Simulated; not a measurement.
# NiTe (P6_3/mmc): one cell under locks on the spin (series 2), part 3 of 3

What does it cost to force the spins of NiTe (P6_3/mmc) into other sizes and orders? Cell and atoms stay fixed.

DFT PBEsol+U (U_eff = 2 eV on Ni d), plane waves, PAW. Earlier steps stand in the parts before.

**7. Antiferromagnetic start, free**

input.yaml

```yaml
crystal:
  lattice:
    - [3.95699875, 0.0, 0.0]
    - [-1.97849938, 3.42686144, 0.0]
    - [0.0, 0.0, 5.35399979]
  atoms:
    - { symbol: Ni, position: [0.0, 0.0, 0.0], spin: 2.0 }
    - { symbol: Ni, position: [0.0, 0.0, 0.5], spin: -2.0 }
    - { symbol: Te, position: [0.3333333333, 0.6666666667, 0.25] }
    - { symbol: Te, position: [0.6666666667, 0.3333333333, 0.75] }
basis:
  ecutwfc: 420
  ecutrho_ratio: 4
kpoints:
  mp_grid: { grid: [6, 6, 4] }
hamiltonian:
  xc: pbesol
  hubbard:
    sites:
      - { site: 0, l: d, u_eff: 2.0, starting_ns: [{ spin: up, occupation_matrix: s0up }, { spin: down, occupation_matrix: s0down }] }
      - { site: 1, l: d, u_eff: 2.0, starting_ns: [{ spin: up, occupation_matrix: s1up }, { spin: down, occupation_matrix: s1down }] }
    occupation_matrices:
      s0up:
        matrix:
          - [0.97, 0.0, 0.0, 0.0, 0.0]
          - [0.0, 0.97, 0.0, 0.0, 0.0]
          - [0.0, 0.0, 0.97, 0.0, 0.0]
          - [0.0, 0.0, 0.0, 0.97, 0.0]
          - [0.0, 0.0, 0.0, 0.0, 0.97]
      s0down:
        matrix:
          - [0.97, 0.0, 0.0, 0.0, 0.0]
          - [0.0, 0.42266, 0.0, 0.0, -0.46946]
          - [0.0, 0.0, 0.42398, -0.46966, 0.0]
          - [0.0, 0.0, -0.46966, 0.56602, 0.0]
          - [0.0, -0.46946, 0.0, 0.0, 0.56734]
      s1up:
        matrix:
          - [0.97, 0.0, 0.0, 0.0, 0.0]
          - [0.0, 0.42266, 0.0, 0.0, 0.46946]
          - [0.0, 0.0, 0.42398, 0.46966, 0.0]
          - [0.0, 0.0, 0.46966, 0.56602, 0.0]
          - [0.0, 0.46946, 0.0, 0.0, 0.56734]
      s1down:
        matrix:
          - [0.97, 0.0, 0.0, 0.0, 0.0]
          - [0.0, 0.97, 0.0, 0.0, 0.0]
          - [0.0, 0.0, 0.97, 0.0, 0.0]
          - [0.0, 0.0, 0.0, 0.97, 0.0]
          - [0.0, 0.0, 0.0, 0.0, 0.97]
    ns_hold: { iters: 8 }
scf:
  occupations: { method: gaussian, width: 0.05 }
  lower_state_search: "off"
  max_iter: 150
output:
  forces: true
  stress: true
  eigenvalues: true
  populations: true
  hubbard: { sites: [{ site: 0, l: d }, { site: 1, l: d }] }
  write_density: true
  write_potential: true
  elf: true
  volumetric_format: npy
magnetization:
  spin_polarized: true
```

The typed matrices put 0.97 on the chosen orbitals and 0.02 on the others, and are held for 8 cycles.

Launch:

```sh
$ dft run input.yaml --threads 2 --pin off --max-ram 3072MiB --backend cpu --events-out ev --progress --plain --runs-dir out
```

The program printed:

```text
Warning: crystal.symmetry: narrowed to the stabiliser of the occupation matrices — unitary ops 12 → 4, anti-unitary 12 → 4; lowered by the specified shells (site 0, l: d), (site 1, l: d); largest admitted image defect 2.1e-9, smallest excluded 9.9e-4 — at a rounding scale rather than a splitting's, so precision (not physics) most likely lowered the group: (i) a fixed point transcribed at too few decimals — re-emit the block at full precision (to 7 decimals or more, rounded to nearest) from a symmetrised source (a converged report's `n_mat` / `n_mat_spinor`) (of a frozen-density pass: in the run whose state it reads); (ii) an ideal-frame block (an integer orbital projector, an idealised texture) on a cell whose axes stand turned off the Cartesian frame, by the skew part of `crystal.lattice` components quoted to fewer than ~8 significant digits (a pasted vc-relax cell, a converted CIF) or by a rigid turn of the whole cell — no re-emission of the block helps: idealise the lattice (type its vectors, and each `position_ang` with them, on the ideal axes at full precision, or, with the positions in fractional coordinates, give it by lengths and angles where the standard orientation, in which the cell is then laid, is the block's frame; more digits alone cure only the first) (of a frozen-density pass: in the run whose state it reads); (iii) or the lowering is deliberate and this small, and then it is physics — the group the occupation matrices admit
Warning: RAYON_NUM_THREADS=2 ignored (pool sized by the plan → 2); use --threads N
Ni: projections on atomic orbitals take those of the free atom [Ne] 3s2 3p6 3d8 4s2, of charge +0.00 (hamiltonian.pseudopotentials.projection_atoms); the dataset's partial waves leave at most 1.6e-6 of an orbital's norm unspanned inside its sphere
Te: projections on atomic orbitals take those of the free atom [Kr] 4d10 5s2 5p4, of charge +0.00 (hamiltonian.pseudopotentials.projection_atoms); the dataset's partial waves leave at most 7.8e-6 of an orbital's norm unspanned inside its sphere
[... 7 set-up lines as earlier in the session ...]
Crystal: 4 atoms, lattice volume = 72.601 Å³
Basis set: ecut = 420 eV, 1421 PW (Γ), exchange–correlation on 54×54×72 points (8 copies of the dense FFT grid, shifted against one another)
Bands: 44, of which v1, the nominal top of the filled ones, is band 34 counted from 1 (33 counted from 0)
Symmetry: 4 space group operations
k-points: 47 of 144
[... 8 set-up lines as earlier in the session ...]
Starting moments: Σ|m| = 4 μB on 2 of 4 sites
[... 2 set-up lines as earlier in the session ...]
SCF iter   1: F=—  HF=-25412.061555 eV  |F-HF|=—  |Δ(HF+E_count)|=         —  Δρ=1.31e-1 (↑1.31e-1 ↓1.31e-1)  dr2=1.72e1  dr2_m=7.17e0  M=-0.000 μB ∫|m|=1.240 μB  β_m=0.30  ethr=3.10e-3  ⟨swp⟩=6.3  Hψ=15703  notcnv=0  defer=35
preconditioner: auto → Kerker (q_TF=auto, 2.699 Å⁻¹)  [metal: Δε(μ)=0.039 eV  Ē_g=10.915 eV  σ=0.050 eV  W_gap=0.41  n_scr=22 (ndim 8)  ℏωp=24.7 eV  f_vac=0.000  D(μ)=6.06/eV (n_scr^D=72)]
spin=Collinear: Kerker preconditioning applied to the charge; magnetization (m = ρ↑ − ρ↓) channel mixes plain (no charge-response kernel on spin).
SCF iter   2: F=—  HF=-25410.801574 eV  |F-HF|=—  |Δ(HF+E_count)|=    1.26e0  Δρ=4.67e-2 (↑4.67e-2 ↓4.67e-2)  dr2=8.72e-1  dr2_m=1.03e0  M=0.000 μB ∫|m|=2.143 μB  β_m=0.30  ethr=3.10e-3  ⟨swp⟩=3.0  Hψ=8954  notcnv=0  defer=390
preconditioner: auto → Resta (q_TF=auto, 2.699 Å⁻¹)  ε∞=6.9  [insulator: Δε(μ)=0.071 eV  Ē_g=10.175 eV  σ=0.050 eV  W_gap=0.66  n_scr=22 (ndim 8)  ℏωp=24.7 eV  f_vac=0.000  D(μ)=1.97/eV (n_scr^D=20)  ε∞_Penn≈6.9]
spin=Collinear: Resta preconditioning applied to the charge; magnetization (m = ρ↑ − ρ↓) channel mixes plain (no charge-response kernel on spin).
SCF iter   3: F=—  HF=-25410.635351 eV  |F-HF|=—  |Δ(HF+E_count)|=   1.66e-1  Δρ=3.86e-2 (↑3.86e-2 ↓3.86e-2)  dr2=9.60e-1  dr2_m=8.41e-1  M=-0.000 μB ∫|m|=1.937 μB  β_m=0.30  ethr=1.28e-3  ⟨swp⟩=2.1  Hψ=6644  notcnv=0  defer=348
SCF iter   4: F=—  HF=-25410.472385 eV  |F-HF|=—  |Δ(HF+E_count)|=   1.63e-1  Δρ=1.81e-2 (↑1.81e-2 ↓1.81e-2)  dr2=3.84e-1  dr2_m=1.20e-1  M=0.000 μB ∫|m|=2.319 μB  β_m=1.00  ethr=1.28e-3  ⟨swp⟩=3.0  Hψ=6280  notcnv=0  defer=340
SCF iter   5: F=—  HF=-25410.489555 eV  |F-HF|=—  |Δ(HF+E_count)|=   1.72e-2  Δρ=5.99e-3 (↑5.99e-3 ↓5.98e-3)  dr2=6.32e-2  dr2_m=6.67e-3  M=-0.001 μB ∫|m|=2.285 μB  β_m=0.30  ethr=5.65e-4  ⟨swp⟩=2.0  Hψ=5433  notcnv=0  defer=336
SCF iter   6: F=—  HF=-25410.511592 eV  |F-HF|=—  |Δ(HF+E_count)|=   2.20e-2  Δρ=7.37e-3 (↑7.37e-3 ↓5.67e-3)  dr2=2.20e-2  dr2_m=2.06e-2  M=0.011 μB ∫|m|=2.205 μB  β_m=0.30  ethr=9.30e-5  ⟨swp⟩=2.1  Hψ=5893  notcnv=0  defer=336
Mixer restart at iter 6: flushing history
spin-set hold released at iteration 6 (site moments contracting): the magnetisation degrees of freedom join the quasi-Newton model from the next iteration; the mixer history was flushed
SCF iter   7: F=—  HF=-25410.526516 eV  |F-HF|=—  |Δ(HF+E_count)|=   1.49e-2  Δρ=4.45e-3 (↑2.00e-3 ↓4.45e-3)  dr2=4.93e-3  dr2_m=6.48e-3  M=-0.017 μB ∫|m|=2.229 μB  β_m=0.44  ethr=3.24e-5  ⟨swp⟩=2.0  Hψ=5405  notcnv=0  defer=336
SCF iter   8: F=—  HF=-25410.543846 eV  |F-HF|=—  |Δ(HF+E_count)|=   1.73e-2  Δρ=1.13e-2 (↑1.13e-2 ↓2.41e-3)  dr2=9.71e-2  dr2_m=1.70e-2  M=0.073 μB ∫|m|=2.181 μB  β_m=0.29  ethr=7.24e-6  ⟨swp⟩=2.0  Hψ=7572  notcnv=0  defer=342  recentre
SCF iter   9: F=—  HF=-25410.542385 eV  |F-HF|=—  |Δ(HF+E_count)|=   1.46e-3  Δρ=6.87e-3 (↑6.89e-4 ↓6.87e-3)  dr2=3.07e-2  dr2_m=6.98e-3  M=-0.040 μB ∫|m|=2.187 μB  β_m=0.42  ethr=7.24e-6  ⟨swp⟩=2.0  Hψ=8342  notcnv=0  defer=342
[... 15 lines left out ...]
SCF iter  24: F=—  HF=-25412.048169 eV  |F-HF|=—  |Δ(HF+E_count)|=   3.07e-6  Δρ=8.53e-4 (↑8.53e-4 ↓7.90e-4)  dr2=1.44e-3  dr2_m=8.47e-5  M=0.322 μB ∫|m|=0.322 μB  β_m=0.79  ethr=1.15e-6  ⟨swp⟩=1.6  Hψ=4229  notcnv=0  defer=368
SCF iter  25: F=—  HF=-25412.048171 eV  |F-HF|=—  |Δ(HF+E_count)|=   1.89e-6  Δρ=9.00e-4 (↑9.00e-4 ↓8.21e-4)  dr2=1.60e-3  dr2_m=8.45e-5  M=0.322 μB ∫|m|=0.323 μB  β_m=0.89  ethr=1.15e-6  ⟨swp⟩=1.0  Hψ=3788  notcnv=0  defer=368
SCF iter  26: F=—  HF=-25412.048112 eV  |F-HF|=—  |Δ(HF+E_count)|=   5.91e-5  Δρ=4.79e-4 (↑3.12e-4 ↓4.79e-4)  dr2=9.45e-5  dr2_m=8.11e-5  M=0.320 μB ∫|m|=0.320 μB  β_m=0.76  ethr=1.15e-6  ⟨swp⟩=1.7  Hψ=4068  notcnv=0  defer=368
SCF iter  27: F=—  HF=-25412.048155 eV  |F-HF|=—  |Δ(HF+E_count)|=   4.30e-5  Δρ=2.93e-4 (↑2.93e-4 ↓1.45e-4)  dr2=2.04e-5  dr2_m=2.89e-5  M=0.308 μB ∫|m|=0.308 μB  β_m=0.97  ethr=1.39e-7  ⟨swp⟩=1.8  Hψ=4450  notcnv=0  defer=368
SCF iter  28: F=—  HF=-25412.048177 eV  |F-HF|=—  |Δ(HF+E_count)|=   2.22e-5  Δρ=1.35e-4 (↑1.26e-4 ↓1.35e-4)  dr2=3.29e-5  dr2_m=1.76e-6  M=0.291 μB ∫|m|=0.291 μB  β_m=0.96  ethr=2.99e-8  ⟨swp⟩=2.1  Hψ=6630  notcnv=0  defer=368
SCF iter  29: F=—  HF=-25412.048175 eV  |F-HF|=—  |Δ(HF+E_count)|=   1.86e-6  Δρ=5.09e-5 (↑5.09e-5 ↓3.51e-5)  dr2=3.63e-6  dr2_m=1.18e-7  M=0.289 μB ∫|m|=0.289 μB  β_m=0.88  ethr=2.99e-8  ⟨swp⟩=2.0  Hψ=4871  notcnv=0  defer=368
iter 30 did not close the SCF: its close was put off for a magnetic moment that had not settled (scf_convergence_deferred on its scf_iter line)
SCF iter  30: F=-25412.048175 eV  HF=-25412.048175 eV  |F-HF|=1.08e-8  |Δ(HF+E_count)|=   1.05e-7  Δρ=7.09e-6 (↑4.19e-6 ↓7.09e-6)  dr2=1.48e-8  dr2_m=1.86e-8  M=0.289 μB ∫|m|=0.289 μB  β_m=0.86  ethr=1.47e-10  ⟨swp⟩=13.9  Hψ=32786  notcnv=0
SCF iter  31: F=—  HF=-25412.048175 eV  |F-HF|=—  |Δ(HF+E_count)|=   3.93e-8  Δρ=9.81e-6 (↑9.81e-6 ↓6.34e-6)  dr2=1.29e-7  dr2_m=3.52e-9  M=0.289 μB ∫|m|=0.290 μB  β_m=0.71  ethr=2.18e-11  ⟨swp⟩=2.2  Hψ=6994  notcnv=0
SCF iter  32: F=-25412.048175 eV  HF=-25412.048175 eV  |F-HF|=2.51e-8  |Δ(HF+E_count)|=   8.92e-9  Δρ=3.65e-6 (↑3.08e-6 ↓3.65e-6)  dr2=2.63e-8  dr2_m=1.03e-10  M=0.289 μB ∫|m|=0.290 μB  ethr=2.18e-11  ⟨swp⟩=5.5  Hψ=23240  notcnv=0
WARN: hamiltonian.hubbard: on 2 of 4 specified blocks the occupation matrix of this SCF's result fails the test of the specified filling. At site 0 ↓ (sites count from 0 in the list of atoms of the cell that this SCF solves) the least filled combination of the orbitals specified full has occupation 0.923, and the fullest combination of the orbitals specified empty has occupation 0.809; the filling counts as kept where the first is at least 0.75 and exceeds the second by more than 0.25. The same holds at site 1 ↑. The state of this SCF's result may not hold the specified filling, though these bounds can also misjudge a state that does. This warning does not say which state is lower in energy, or whether the specified filling is a self-consistent state at all; see hamiltonian.hubbard.sites[].starting_ns, Limitations, and scf.initial_density.shell_occupations in the input reference
SCF 1 converged in 32 iterations: F = -25412.048175 eV  dr2 = 2.63e-8
SCF converged after 32 iterations
Magnetization: 0.2894 μB (34.1447 up, 33.8553 down)
Absolute magnetization: 0.2895 μB (∫|ρ↑−ρ↓|, with the PAW one-centre terms)
Spin contamination: 0.0019 ħ² per cell (⟨S²⟩ above its minimum at these occupations)
Per-site moments (μB) at R_I (Å): [(0.10230378917973991, 1.0922188219985671), (0.1023586647044537, 1.0922188219985671), (0.023414295059129647, 1.0922188219985671), (0.023414295059129706, 1.0922188219985671)]
Free energy (F): -25412.048175 eV
Harris-Foulkes:  -25412.048175 eV  (|F-HF|=2.51e-8)
Internal energy: -25412.043002 eV  (E = F + TS)
E sigma→0 (E₀):  -25412.045588 eV
Entropy (-TS):   -0.005173 eV (-1.293 meV/atom)
Fermi energy:    14.659450 eV
--- Per-component energies (eV) ---
  E_band       = -1042.816977
  E_kinetic    = 937.034918
  E_local      = -10310.442566  (includes V_loc(G=0)·N_el)
  E_nonlocal   = 677.019247
  E_hartree    = 4968.003128
  E_xc         = -416.293345
  E_vxc        = -427.910320  (∫ρ·V_xc dr)
  E_hubbard    = 1.709446  (on-site DFT+U / exact-exchange correction)
  E_vhub       = -14.598739  (the Hubbard potential's part of the band-sum identity)
  E_paw        = -12377.298148  (= ΣΔE_a)
  E_vpaw       = -1839.936922  (= ΣTr[D̂ρ^β])
  E_aug_tail   = 0.000726  (compensation charges beyond the density's cutoff)
  E_ewald      = -8892.920617
  E_core_change = 1.144208  (= ΣΔE_core)
  E_smearing   = -0.005173  (= −TS)
  E_closure    = -0.000000  (closes the sum)
  Σ components = -25412.048175   (vs F -25412.048175, Δ=0.00e0)
--- Specified on-site occupations, and those of the state reported ---
  electrons in the specified blocks: 15.6000 specified, 18.0176 found
  site 1 (l=d) ↑: largest change of an orbital's occupation 0.8279; electrons 2.9500 specified, 4.5497 found; spectral distance 1.1708
  site 0 (l=d) ↓: largest change of an orbital's occupation 0.7891; electrons 2.9500 specified, 4.4591 found; spectral distance 1.1171
  site 1 (l=d) ↓: largest change of an orbital's occupation 0.1609; electrons 4.8500 specified, 4.4590 found; spectral distance 0.2329
  site 0 (l=d) ↑: largest change of an orbital's occupation 0.1227; electrons 4.8500 specified, 4.5497 found; spectral distance 0.1783
--- Forces (eV/Å), atoms counted from 1 ---
  atom   1  Ni     0.00000000     0.00000000     0.00000000
  atom   2  Ni     0.00000000     0.00000000     0.00000000
  atom   3  Te    -0.00000000     0.00000000     0.00001761
  atom   4  Te     0.00000000    -0.00000000    -0.00001761
  max |Σ_I F_I| component: 3.16e-30 eV/Å
--- Stress (GPa, compression-positive) ---
       -2.023932      -0.000000       0.000000
       -0.000000      -2.023932       0.000000
        0.000000       0.000000      -5.194787
  P = ⅓ Tr σ = -3.0809 GPa (-30.809 kbar)
--- Band table (eV; the first three rows and the last of 94) ---
  k-point 0 ↑: bands = ["-87.5610", "-87.5567", "-48.1676", "-48.1676", "-48.1626", "-48.1626", "-48.1253", "-48.0706", "-22.8166", "-22.8166", "-22.8125", "-22.8102", "-22.7966", "-22.7966", "-22.7886", "-22.7886", "-22.7878", "-22.7878", "0.4557", "3.6087", "7.7411", "10.2503", "10.2503", "11.3972", "11.8724", "11.8724", "12.3125", "12.3125", "13.0412", "13.0412", "13.8278", "13.8278", "14.1620", "16.0575", "16.0575", "16.0611", "16.9982", "18.4669", "20.0354", "20.0354", "22.1879", "22.1879", "23.0375", "23.6197"]
[... 3 lines left out ...]
Occupation matrices written to <dir>
--- Löwdin populations: 4 sites ---
  site symbol       q [e]    m [muB]
     0     Ni     17.6802     0.0956
     1     Ni     17.6801     0.0957
     2     Te     16.0472     0.0480
     3     Te     16.0472     0.0480
  spilling = 0.008020 (of n_electrons = 68.000000)
--- Occupation matrices: 2 shells (run DFT+U table (all-electron-ortho-atomic); ε = 2.72e-3) ---
  Ni0 d_3D: site group D3d (-3m)
  Ni0 d_3D up     Tr n = 4.5497  λ = 0.847 0.847 0.930 0.962 0.962  [2× xz 0.26 Eg(1.00) | z2 1.00 A1g(1.00) | 2× x2-y2 0.26 Eg(1.00)]
  Ni0 d_3D dn     Tr n = 4.4591  λ = 0.809 0.809 0.923 0.959 0.959  [2× yz 0.29 Eg(1.00) | z2 1.00 A1g(1.00) | 2× x2-y2 0.29 Eg(1.00)]
  specified occupation → Ni0 d_3D up: matrix, ‖Δ‖_F = 0.1783, Tr Δ = +0.3003, displaced = 0.1501, d_λ = 0.1783; orbital distance = 0.0000
  specified occupation → Ni0 d_3D dn: matrix, ‖Δ‖_F = 1.1171, Tr Δ = -1.5091, displaced = 0.8237, d_λ = 1.1171; orbital distance = 0.0018
  Ni1 d_3D: site group D3d (-3m)
  Ni1 d_3D up     Tr n = 4.5497  λ = 0.847 0.847 0.930 0.962 0.962  [2× xz 0.26 Eg(1.00) | z2 1.00 A1g(1.00) | 2× xy 0.26 Eg(1.00)]
  Ni1 d_3D dn     Tr n = 4.4590  λ = 0.809 0.809 0.923 0.959 0.959  [2× xz 0.29 Eg(1.00) | z2 1.00 A1g(1.00) | 2× xy 0.29 Eg(1.00)]
  specified occupation → Ni1 d_3D up: matrix, ‖Δ‖_F = 1.1715, Tr Δ = -1.5997, displaced = 0.8558, d_λ = 1.1708; orbital distance = 0.1224
  specified occupation → Ni1 d_3D dn: matrix, ‖Δ‖_F = 0.2329, Tr Δ = +0.3910, displaced = 0.1955, d_λ = 0.2329; orbital distance = 0.0000
  Tr n, λ and their labels are of the run-group-symmetrised matrices; stabiliser: 24 of 48 elements of G0×{1,Θ} (closed), max defect 3.3e-5 at τ = 5.8e-4
```

Wall time 29 s (2 threads of Arm Neoverse V1, shared host); peak memory 0.59 GiB.

Result: no gap, pressure -3.1 GPa, moments in spheres Ni 0.10 μB, largest force component 0.00 eV/Å, 4 symmetry operations imposed. The program reports that the typed filling wasn't kept. The opposed order was lost: the moments end parallel.

The shells' filling, with natural orbitals sorted by occupation:

| shell | channel | electrons | over 0.8 | 0.2 to 0.8 | under 0.2 |
| --- | --- | --- | --- | --- | --- |
| Ni 3d (atom 1) | up | 4.55 | 5 | 0 | 0 |
| Ni 3d (atom 1) | down | 4.46 | 5 | 0 | 0 |

Spin moments on the atoms, as numbers (put along z; the direction is arbitrary without spin–orbit coupling):

| atom | x (μB) | y (μB) | z (μB) |
| --- | --- | --- | --- |
| Ni1 | 0.00 | 0.00 | 0.10 |
| Ni2 | 0.00 | 0.00 | 0.10 |
| Te3 | 0.00 | 0.00 | 0.02 |
| Te4 | 0.00 | 0.00 | 0.02 |

Density in a lattice plane of the grid's cell (edges 3.96 and 5.35 Å, at 0.000 of the third edge), which holds Ni.

Values in e/Å³, 12 rows by 8 columns:
```
12.77  2.94  0.33  0.20  0.19  0.20  0.33  2.94
 0.73  0.40  0.24  0.26  0.29  0.26  0.24  0.40
 0.26  0.22  0.22  0.30  0.35  0.29  0.22  0.22
 0.63  0.37  0.24  0.26  0.29  0.26  0.24  0.37
13.05  2.95  0.33  0.20  0.19  0.20  0.33  2.95
55.53  9.23  0.42  0.18  0.14  0.18  0.42  9.23
13.05  2.95  0.33  0.20  0.19  0.20  0.33  2.95
 0.63  0.37  0.24  0.26  0.29  0.26  0.24  0.37
 0.26  0.22  0.22  0.29  0.35  0.30  0.22  0.22
 0.73  0.40  0.24  0.26  0.29  0.26  0.24  0.40
12.77  2.94  0.33  0.20  0.19  0.20  0.33  2.94
60.84  9.93  0.42  0.18  0.14  0.18  0.42  9.93
```
Columns run along the first of these edges and rows up along the second, over one cell in 8 and 12 even steps from the bottom left corner. Atoms in the plane (fractional): Ni at (0.00, 0.00), Ni at (0.00, 0.50).

ELF in the same plane.

Ten even steps from '0' (0.17) to '9' (0.73):
```
753100112121100135
321001234443210012
000012455555421000
000124565556542100
001134565556643110
000124565556542100
000012455555421000
321001234443210012
753100111111100135
974100011011000147
753100111111100135
321001234443210012
000012455555421000
000124565556542100
001134665556543110
000124565556542100
000012455555421000
321001234443210012
753100112121100135
974200010001000247
```
Columns run along the first of these edges and rows up along the second, over one cell in 18 and 20 even steps from the bottom left corner. Atoms in the plane (fractional): Ni at (0.00, 0.00), Ni at (0.00, 0.50).

Both are smooth fields of the valence electrons: close to the nuclei they are not physical.

Spin density (up less down) in a lattice plane of the grid's cell (edges 3.96 and 5.35 Å, at 0.000 of the third edge), which holds Ni.

Ten even steps from ' ' (0.00 e/Å³) to '@' (0.40 e/Å³):
```
++--..                          ..--
                                    
                                    
                                    
                                    
                                    
                                    
                                    
++--..                          ..--
@@++..                          ..++
++--..                          ..--
                                    
                                    
                                    
                                    
                                    
                                    
                                    
++--..                          ..--
@@++..                          ..++
```
Columns run along the first of these edges and rows up along the second, over one cell in 18 and 20 even steps from the bottom left corner. Atoms in the plane (fractional): Ni at (0.00, 0.00), Ni at (0.00, 0.50).

Outside the cores ELF peaks at 0.57 beside Te, off the lines to its neighbours, 1.3 Å from Te; 0.56 on the Te–Ni line, 1.2 Å from Te.

ELF in the plane through atom 1 (Ni) and two of its nearest Te neighbours, 7.2 Å on a side, that atom in the middle and its first bond to the right.

Ten even steps from ' ' (0.01) to '@' (0.73):
```
::::::::::::--==**********##**==::::==####********
::------::::--**##++--::--**##**----==**********##
--**%%##--::--##**--      --****==::--++******####
--++##**--::--##**--      --****--....--==******==
::------::::--******==--==******--......::::----::
::::::::--------++**########**==::....::::------::
==**######**==----==++++==----::::--++**********==
##****++******++--::::::::::::::--********++**####
**++::  ..==**##==::--==++==--::==##**==..  ::++**
**--  ::  ::**##==::--**@@**--::==##**::  ::  --**
**++::  ..==**##==::--==++==--::==##**==..  ::++**
####**++********--::::::::::::::--++******++****##
==**********++--::::----==++++==----==**######**==
::------::::....::==**########**++--------::::::::
::----::::......--******==--==******--::::------::
==******==--....--****--      --**##--::--**##++--
####******++--::==****--      --**##--::--##%%**--
##**********==----**##**--::--++##**--::::------::
********####==::::==**##**********==--::::::::::::
```
Atoms in the plane (Å from the middle): Te (-0.3, 2.6), Te (2.6, 0.0), Ni (-3.0, 2.6), Te (-2.6, 0.0), Ni (0.0, 0.0), Te (0.3, -2.6), Ni (3.0, -2.6).

**8. All runs side by side**

The summary covers parts 1 to 3.

Energies count from the lowest free state and have the smearing extrapolated to zero; for held moments they are taken at the target, with the constraint's term.

| start | energy (meV/atom) | gap (eV) | pressure (GPa) | largest moment (μB) | SCF cycles | time |
| --- | --- | --- | --- | --- | --- | --- |
| total moment held at first, then free, 2.00 μB per cell | 0.0 | metal | -3.1 | 0.10 | 28 | 11 s |
| ferrimagnetic site moments held at first, then free (earlier series) | 0.0 | metal | -3.1 | 0.10 | 40 | 19 s |
| ferromagnetic start, free, default search | 0.0 | metal | -3.1 | 0.10 | 36 | 61 s |
| antiferromagnetic start, free | 0.0 | metal | -3.1 | 0.10 | 32 | 29 s |
| total moment locked, 1.00 μB per cell [held] | 18.8 | metal | -2.4 | 0.35 | 11 | 6.7 s |
| total moment locked, 3.00 μB per cell [held] | 279.9 | metal | 3.5 | 0.96 | 21 | 21 s |
| site moments held (series factor 0.6; the input gives the size) [held] | 288.9 | metal | 4.5 | 1.20 | 31 | 15 s |

The 4 free runs end within about 1 meV/atom of each other. The run with the program's default settings reaches the lowest one found. The cheapest of the held states, «total moment locked, 1.00 μB per cell», lies +19 meV/atom from the lowest free state; part of that can come from another filling of the orbitals. The lowest state found need not be the ground state, and the geometry wasn't relaxed for any of them.
